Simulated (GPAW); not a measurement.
# Te2Pd (Merenskyite) (P-3m1) in GPAW: a series of runs

One crystal, Te2Pd (Merenskyite), is run at these levels: PBEsol, RPBE, revPBE; tasks: band structure.

All numbers are computed with GPAW 26.7.0; they aren't measurements. Logs are shortened: lines on timing, memory, paths and dates and some standing lists are left out, and cuts for length are marked. The log counts tension as positive stress, the text compression.

## 1. Starting point

It takes space group P-3m1 (No. 164, trigonal). The conventional cell has a = 4.037 Å, b = 4.037 Å, c = 5.126 Å, α = 90.00°, β = 90.00°, γ = 120.00°. Te (site symmetry 3m) is surrounded by 3 Pd at 2.66 Å. Around Pd (site symmetry -3m) lie 6 Te at 2.66 Å.

## 2. Band structure, PBEsol, spin-orbit coupling, no magnetisation

run.py reads:

```python
import numpy as np
from ase.dft.bandgap import bandgap
from ase.io import read, write
from ase.units import GPa
from gpaw import GPAW, PW, setup_paths
from gpaw.spinorbit import soc_eigenstates

setup_paths.insert(0, '.')

atoms = read('Te2Pd.xyz')

calc = GPAW(mode=PW(600),
            xc='PBEsol',
            kpts={'size': (6, 6, 4), 'gamma': True},
            occupations={'name': 'fermi-dirac', 'width': 0.05},
            nbands=26,
            convergence={'density': 1e-05, 'energy': 1e-05},
            maxiter=150,
            txt='gpaw.txt')
atoms.calc = calc
energy = atoms.get_potential_energy()
forces = atoms.get_forces()
stress = atoms.get_stress()
calc.write('gs.gpw')
write('result.traj', atoms)
print(f'Energy: {energy:.6f} eV')
print('Forces (eV/A):')
print(forces.round(4))
print('Stress (GPa):', (stress / GPa).round(3))
print('Fermi level:', round(calc.get_fermi_level(), 4), 'eV')
print(f'Gap: {bandgap(calc)[0]:.4f} eV, direct: {bandgap(calc, direct=True)[0]:.4f} eV')

path = atoms.cell.bandpath('GMKGALHA,LM,KH', npoints=100, eps=1e-4)
bs_calc = calc.fixed_density(kpts=path, symmetry='off', nbands=42,
                             convergence={'bands': 'CBM+6.0', 'eigenstates': 1e-6}, txt='bands.txt')
bs = bs_calc.band_structure()
bs.write('bs.json')
print(f'Gap on the path: {bandgap(bs_calc)[0]:.4f} eV')

soc = soc_eigenstates(bs_calc, theta=54.7, phi=45)
np.savetxt('soc_bands.dat', soc.eigenvalues(), fmt='%.4f')
mesh = soc_eigenstates('gs.gpw', theta=54.7, phi=45)
np.savetxt('soc_mesh.dat', mesh.eigenvalues(), fmt='%.4f')
print('Fermi level with spin-orbit coupling:', round(mesh.fermi_level, 4), 'eV')
```

Te2Pd.xyz reads:

```xyz
3
Lattice="4.0365000000 0.0000000000 0.0000000000 -2.0182500000 3.4957115424 0.0000000000 0.0000000000 0.0000000000 5.1262000000" Properties=species:S:1:pos:R:3 pbc="T T T"
Te     2.0182500002      1.1652371807      3.8446500000
Te    -0.0000000002      2.3304743617      1.2815500000
Pd     0.0000000000      0.0000000000      0.0000000000
```

Potentials or basis: PAW data sets generated in the run's folder for this functional, pw.

Run with:

```sh
gpaw-setup -f PBEsol Pd Te
OMP_NUM_THREADS=1 python run.py
```

gpaw.txt:

```text
__  _  _
 | _ |_)|_||  |
 |__||  | ||/\| - 26.7.0

Input parameters:
  mode=PW(ecut=600.0),
  convergence={'density': 1e-05, 'energy': 1e-05},
  kpts=MonkhorstPack(size=(6, 6, 4), gamma=True),
  maxiter=150,
  nbands=26,
  occupations=Occupations(name='fermi-dirac', width=0.05),
  xc=XC(name='PBEsol')

Diagonalizing LCAO Hamiltonian
Converting LCAO to pw mode

             Te

         Te

       Pd

Atoms  # Å, Bohr magnetons
|   | symbol |         x |        y |        z |    initial magnetic moments |
|---|--------|-----------|----------|----------|-----------------------------|
| 0 |     Te |  2.018250 | 1.165237 | 3.844650 | ( 0.0000,  0.0000,  0.0000) |
| 1 |     Te | -0.000000 | 2.330474 | 1.281550 | ( 0.0000,  0.0000,  0.0000) |
| 2 |     Pd |  0.000000 | 0.000000 | 0.000000 | ( 0.0000,  0.0000,  0.0000) |

Unit cell  # Å
| periodic |         x |        y |        z |  lengths |     angles |
|----------|-----------|----------|----------|----------|------------|
|      yes |  4.036500 | 0.000000 | 0.000000 | 4.036500 |  90.000000 |
|      yes | -2.018250 | 3.495712 | 0.000000 | 4.036500 |  90.000000 |
|      yes |  0.000000 | 0.000000 | 5.126200 | 5.126200 | 120.000000 |

Number of symmetries: 12
Symmetry operations  # r_c * U_cc + t_c -> r_c
|    | kind |            matrix            |
|----|------|------------------------------|
|  0 |  σ   |  1, 1, 0,  0,-1, 0,  0, 0, 1 |
|  1 |  S6  |  1, 1, 0, -1, 0, 0,  0, 0,-1 |
|  2 |  E   |  1, 0, 0,  0, 1, 0,  0, 0, 1 |
|  3 |  C2  |  1, 0, 0, -1,-1, 0,  0, 0,-1 |
|  4 |  C2  |  0, 1, 0,  1, 0, 0,  0, 0,-1 |
|  5 |  C3  |  0, 1, 0, -1,-1, 0,  0, 0, 1 |
|  6 |  S6  |  0,-1, 0,  1, 1, 0,  0, 0,-1 |
|  7 |  σ   |  0,-1, 0, -1, 0, 0,  0, 0, 1 |
|  8 |  σ   | -1, 0, 0,  1, 1, 0,  0, 0, 1 |
|  9 |  i   | -1, 0, 0,  0,-1, 0,  0, 0,-1 |
| 10 |  C3  | -1,-1, 0,  1, 0, 0,  0, 0, 1 |
| 11 |  C2  | -1,-1, 0,  0, 1, 0,  0, 0,-1 |

BZ-sampling:
  Number of BZ points: 144
  Number of IBZ points: 24

  Monkhorst-Pack size: [6, 6, 4]
  Monkhorst-Pack shift: [0.08333333333333333, 0.08333333333333333, 0.125]

K-points  # in reciprocal-cell coordinates
|     |                                coordinates |     weight |
|-----|--------------------------------------------|------------|
|   0 | (  0.00000000,   0.00000000,   0.00000000) | 0.00694444 |
|   1 | (  0.00000000,   0.00000000,   0.25000000) | 0.01388889 |
|   2 | (  0.00000000,   0.00000000,   0.50000000) | 0.00694444 |
|   3 | (  0.16666667,   0.00000000,  -0.25000000) | 0.04166667 |
|   4 | (  0.16666667,   0.00000000,   0.00000000) | 0.04166667 |
|   5 | (  0.16666667,   0.00000000,   0.25000000) | 0.04166667 |
|   6 | (  0.16666667,   0.00000000,   0.50000000) | 0.04166667 |
|   7 | (  0.33333333,  -0.16666667,   0.00000000) | 0.04166667 |
|   8 | (  0.33333333,  -0.16666667,   0.25000000) | 0.08333333 |
|   9 | (  0.33333333,  -0.16666667,   0.50000000) | 0.04166667 |
| ... |                                            |            |
|  23 | (  0.50000000,   0.50000000,   0.50000000) | 0.02083333 |

Plane wave coefficients: 2430
Cutoff: 600.0 eV

Spin-components: 1 (collinear spins)
Bands:           26
Projectors:      16
Spin-degeneracy: 2
Datatype:        complex128

Parallelization:
  kpt:    1
  domain: 1
  band:   1

Density:
  Valence electrons: 28.0
  Components: 1
  Grid points: [24 24 30]
  Charge: 0.0  # |e|

Potential:
  Grid points: [24 24 30]

species:
  Te:
    name:    Tellurium
    Z:       52.0
    valence: 6
    core:    46
    charge:  0.0  # [|e|]
    compensation charges:
      type: gauss
      rc: 0.36  # [Å]
      lmax: 2
    cutoffs:
      filter: 2.09  # [Å]
      core: 3.17  # [Å]
    projectors
    | kind |    occ | energy [eV] | rcut [Å] |
    |------|--------|-------------|----------|
    |   5s |  2.000 |     -15.132 |    1.180 |
    |   5p |  4.000 |      -5.970 |    1.196 |
    |    s |        |      12.080 |    1.180 |
    |    p |        |      21.241 |    1.196 |
    |    d |        |       0.000 |    1.238 |

    Using partial waves for Te as LCAO basis

  Pd:
    name:    Palladium
    Z:       46.0
    valence: 16
    core:    30
    charge:  0.0  # [|e|]
    compensation charges:
      type: gauss
      rc: 0.38  # [Å]
      lmax: 2
    cutoffs:
      filter: 2.38  # [Å]
      core: 2.28  # [Å]
    projectors
    | kind |    occ | energy [eV] | rcut [Å] |
    |------|--------|-------------|----------|
    |   5s |  0.000 |      -3.290 |    1.228 |
    |   4p |  6.000 |     -51.151 |    1.360 |
    |   5p |  0.000 |      -0.235 |    1.360 |
    |   4d | 10.000 |      -4.049 |    1.228 |
    |    s |        |      23.922 |    1.228 |
    |    d |        |      23.162 |    1.228 |

    Using partial waves for Pd as LCAO basis

Reference energy: -506584.417342  # eV

eigensolver:
  PPCG
  Converge bands: occupied
  niter=2

density mixing:
  MSR1-Mixer
  Pratt-step length: 0.05
  Maximum mixing coefficient: 0.75
  Old densities: 10
  SVD Regularization: 0.005
  Good broyden scale: 1.0
  Trust region scale: 1.0
  Backstep threshold: 4.0
  History deletion threshold: 6.0
  Fourier metric: weight=20.0, sigma=0.015

occupation numbers:
  Fermi-Dirac:
    width: 0.0500  # eV

poisson solver:
  ecut: 4800.0  # eV

xc functional:
  name: PBEsol with 2 nearest neighbor stencil

convergence criteria:
- Maximum integral of absolute [dens]ity change: 1e-05 electrons / valence electron
- Maximum [total energy] change in last 3 cyles: 1e-05 eV / valence electron
- Maximum integral of absolute [eigenst]ate change: 4e-08 eV^2 / valence electron
maximum number of iterations: 150

SCF iterations
|iter     | |      energy | eigst |  dens |
|---------|-|-------------|-------|-------|
|iter:   1| |  -16.180693 | +0.42 |       |
|iter:   2| |  -14.396362 | -1.37 | -0.85 |
|iter:   3| |  -12.943328 | -0.98 | -1.00 |
|iter:   4| |  -12.890162 | -2.46 | -1.45 |
|iter:   5| |  -12.851151 | -2.67 | -1.63 |
|iter:   6| |  -12.849001 | -4.07 | -2.27 |
|iter:   7| |  -12.848823 | -4.96 | -2.80 |
|iter:   8| |  -12.848825c| -5.86 | -3.45 |
|iter:   9| |  -12.848827c| -6.77 | -4.12 |
|iter:  10| |  -12.848827c| -7.65c| -4.61 |
|iter:  11| |  -12.848827c| -7.77c| -5.20c|

Converged in 11 steps
Energy contributions relative to reference atoms: (reference = -506584.417342)

Energy contributions:
  Kinetic:           8.909792
  Coulomb:         -12.457818
  Zero:              0.038344
  External:          0.000000
  Xc:               -9.331887
  Entropy:          -0.014514
  Spinorbit:         0.000000
  ----------------------------
  Free energy:     -12.856083
  Extrapolated:    -12.848827

dipole moment: (-6.037584, -10.457403, -15.335001)  # |e|*Ang

Fermi level: 8.121
Eigenvalues  # (at kpt = [0.000, 0.000, 0.000])
| band index |      eig [eV] | occ [0-2] |
|------------|---------------|-----------|
|          0 |       -43.093 |     2.000 |
|        ... |               |           |
|          5 |         1.781 |     2.000 |
|          6 |         2.582 |     2.000 |
|          7 |         2.582 |     2.000 |
|          8 |         4.389 |     2.000 |
|          9 |         4.389 |     2.000 |
|         10 |         5.666 |     2.000 |
|         11 |         7.830 |     1.994 |
|         12 |         7.830 |     1.994 |
|         13 |         8.896 |     0.000 |
|         14 |         8.896 |     0.000 |
|         15 |         9.788 |     0.000 |
|         16 |        10.981 |     0.000 |
|         17 |        13.202 |     0.000 |
|         18 |        14.338 |     0.000 |
|         19 |        14.338 |     0.000 |
|         20 |        17.522 |     0.000 |
|        ... |               |           |
|         25 |        18.766 |     0.000 |

No gap
No difference between direct/indirect transitions

Forces  # eV/Ang
|        x |        y |        z |
|----------|----------|----------|
|  0.00000 | -0.00000 | -0.68479 |  # Te   0
|  0.00000 |  0.00000 |  0.68479 |  # Te   1
| -0.00000 |  0.00000 |  0.00000 |  # Pd   2

Stress tensor  # eV/Ang^3
|         x |         y |         z |
|-----------|-----------|-----------|
| -0.011997 | -0.000000 |  0.000000 |
|  0.000000 | -0.011997 | -0.000000 |
|  0.000000 | -0.000000 | -0.009453 |

# Writing to gs.gpw (mode='')
```

It took 2.2 min on 1 thread of Arm Neoverse V2, shared host; peak memory 0.47 GiB.

What came out:

```
Free energy             : -12.8561 eV
Pressure                : 1.8 GPa
Largest force           : 0.685 eV/Å
Band gap along the path : none (metal or under the smearing width)
```

Forces on the atoms (eV/Å):
```
Te   0.000  0.000 -0.685
Te   0.000  0.000  0.685
Pd   0.000  0.000  0.000
```

Stress tensor (GPa, compression positive):
```
1.92 0.00 0.00
0.00 1.92 0.00
0.00 0.00 1.51
```

Levels at the corners of the path, in eV from the Fermi level:
| point | band 24 | band 25 | band 26 | band 27 | band 28 | band 29 | band 30 | band 31 | band 32 | band 33 |
| --- | --- | --- | --- | --- | --- | --- | --- | --- | --- | --- |
| Γ | -0.85 | 0.11 | 0.11 | 0.59 | 0.59 | 0.97 | 0.97 | 1.78 | 1.78 | 2.87 |
| M | -3.25 | -2.91 | -2.91 | -2.54 | -2.54 | 0.05 | 0.05 | 2.30 | 2.30 | 3.62 |
| K | -2.00 | -1.99 | -1.99 | -1.63 | -1.63 | -0.49 | -0.49 | -0.37 | -0.37 | 3.83 |
| Γ | -0.85 | 0.11 | 0.11 | 0.59 | 0.59 | 0.97 | 0.97 | 1.78 | 1.78 | 2.87 |
| A | -1.10 | -0.98 | -0.98 | -0.54 | -0.54 | 1.57 | 1.57 | 2.03 | 2.03 | 4.43 |
| L | -3.04 | -2.44 | -2.44 | -0.41 | -0.41 | 0.29 | 0.29 | 1.20 | 1.20 | 4.62 |
| H | -3.47 | -2.78 | -2.78 | -2.73 | -2.73 | 2.17 | 2.17 | 2.51 | 2.51 | 6.98 |
| A | -1.10 | -0.98 | -0.98 | -0.54 | -0.54 | 1.57 | 1.57 | 2.03 | 2.03 | 4.43 |
| L | -3.04 | -2.44 | -2.44 | -0.41 | -0.41 | 0.29 | 0.29 | 1.20 | 1.20 | 4.62 |
| M | -3.25 | -2.91 | -2.91 | -2.54 | -2.54 | 0.05 | 0.05 | 2.30 | 2.30 | 3.62 |
| K | -2.00 | -1.99 | -1.99 | -1.63 | -1.63 | -0.49 | -0.49 | -0.37 | -0.37 | 3.83 |
| H | -3.47 | -2.78 | -2.78 | -2.73 | -2.73 | 2.17 | 2.17 | 2.51 | 2.51 | 6.98 |

Caveat: spin-orbit coupling was added after a scalar SCF, so levels and gaps hold it while energy, forces, pressure and moments don't; this program's spin-orbit splittings come out too wide for heavy elements; the cell's inner coordinates are idealised or old, which leaves forces on the atoms.

(Continued in part 2 of 2.)
